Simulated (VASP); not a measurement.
YSb:

```
CELL_PARAMETERS angstrom
0.00000 3.09500 3.09500
3.09500 0.00000 3.09500
3.09500 3.09500 0.00000
ATOMIC_POSITIONS crystal
Sb 0.00000 0.00000 0.00000
Y 0.50000 0.50000 0.50000
```

| Quantity | Value |
| --- | --- |
| Program | VASP 6.6.1 |
| Task | relaxation of cell and atoms |
| Functional | BLYP |
| Dispersion | D3 |
| Potentials or basis | VASP PAW PBE potentials, release 64 (Sb, Y_sv) |
| Cutoff | 600 eV |
| k mesh | 8 × 8 × 8 |
| Occupations | fermi-dirac, width 0.05 eV |
| Spin | no spin polarisation |

At the start: pressure 1.8 GPa; volume 29.65 Å³/atom.

**Question.** Where does the relaxation end?

**Answer.** Over 3 steps the energy falls by 4.7 meV/atom and the volume is 30.52 Å³/atom (+2.9 %); space group Fm-3m (No. 225, to 0.05 Å).

Step by step:
```tsv
step	energy change (eV)	largest force (eV/Å)	pressure (GPa)	volume (Å³)
1	0.0000	0.0000	1.76	59.29
2	-0.0060	0.0000	-1.00	62.13
3	-0.0094	0.0000	0.00	61.04
```

Final structure:
```cif
data_structure
_symmetry_space_group_name_H-M 'P 1'
_symmetry_Int_Tables_number 1
_cell_length_a 4.4196
_cell_length_b 4.4196
_cell_length_c 4.4196
_cell_angle_alpha 60.000
_cell_angle_beta 60.000
_cell_angle_gamma 60.000
_cell_volume 61.04
loop_
_atom_site_label
_atom_site_type_symbol
_atom_site_fract_x
_atom_site_fract_y
_atom_site_fract_z
_atom_site_occupancy
Sb1 Sb 0.00000 0.00000 0.00000 1
Y1 Y 0.50000 0.50000 0.50000 1
```

Caveat: the PAW data sets were made with another functional, which shifts forces and pressure a little; pairwise dispersion overbinds metals, which lowers pressure and volume.

Timing: the BLYP+D3 cell relaxation behind this (2 atoms in its input) took 92 s on one MPI rank of AMD EPYC 9R45 (Zen 5). Launch command: `mpirun -np 1 vasp_std > vasp.out`. The host was shared with other jobs.
